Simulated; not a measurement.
Starting structure, N2 put at a hollow Si-Co-Si site (CoSi₂, Fm-3m (No. 225), (1 1 0) face):

```xyz
14
Lattice="3.7565 0.0000 0.0000 0.0000 5.3125 0.0000 0.0000 0.0000 25.7348" Properties=species:S:1:pos:R:3 pbc="T T T"
Co    1.8783    2.6563    8.5000
Si    0.0000    3.9844    8.5000
Si    0.0000    1.3281    8.5000
Co    0.0000    0.0000   10.3783
Si    1.8783    1.3281   10.3783
Si    1.8783    3.9844   10.3783
Co    1.8783    2.6563   12.2405
Si    0.0000    3.9950   12.2803
Si    0.0000    1.3175   12.2803
Co    0.0000    0.0000   14.1529
Si    1.8783    1.3245   14.0854
Si    1.8783    3.9880   14.0854
N     1.2522    0.0000   15.9329
N     1.2522    0.0000   17.0329
```

Theory: DFT PBEsol, scalar-relativistic, plane waves, PAW. Cutoff 420 eV; k points 8×6×1 on the computed 14-atom cell (Γ-centred); Gaussian smearing, width 0.10 eV; no spin polarisation. A dipole correction removes the field between periodic images along c.

Atoms 1, 2, 3, 4, 5, 6 (counted from 1) are held. The cell is fixed. Force threshold 0.03 eV/Å.

```csv
step,E − E_final (eV),largest force (eV/Å)
1,1.633,3.247
2,1.146,1.813
3,0.692,3.641
4,0.313,3.652
5,0.130,1.527
6,0.067,0.229
7,0.032,0.129
8,0.011,0.117
9,0.003,0.403
10,0.000,0.009
11,0.000,0.009
```

Question: What is the final structure?

Answer:
```yaml
crystal:
  lattice:
    - [3.75651, 0.00000, 0.00000]
    - [0.00000, 5.31251, 0.00000]
    - [0.00000, 0.00000, 25.73477]
  atoms:
    - { symbol: Co, position: [0.50000, 0.50000, 0.33029] }
    - { symbol: Si, position: [0.00000, 0.75000, 0.33029] }
    - { symbol: Si, position: [0.00000, 0.25000, 0.33029] }
    - { symbol: Co, position: [0.00000, 0.00000, 0.40328] }
    - { symbol: Si, position: [0.50000, 0.25000, 0.40328] }
    - { symbol: Si, position: [0.50000, 0.75000, 0.40328] }
    - { symbol: Co, position: [0.50158, 0.50000, 0.47428] }
    - { symbol: Si, position: [0.00158, 0.75707, 0.47899] }
    - { symbol: Si, position: [0.00158, 0.24293, 0.47899] }
    - { symbol: Co, position: [0.00238, 0.00000, 0.55722] }
    - { symbol: Si, position: [0.50232, 0.26479, 0.54854] }
    - { symbol: Si, position: [0.50232, 0.73521, 0.54854] }
    - { symbol: N, position: [0.00506, 0.00000, 0.62733] }
    - { symbol: N, position: [0.00793, 0.00000, 0.67074] }
```

The end is the local minimum or symmetric point that this start leads to. The slab is only 5.6 Å thick, so the energy isn't converged with thickness.

Spin polarisation was left out, and a magnetic state may lie lower.

Cost: 1 run of about 12 core-minutes, on Intel Xeon Platinum 8259CL (Skylake/Cascade Lake) (shared hosts).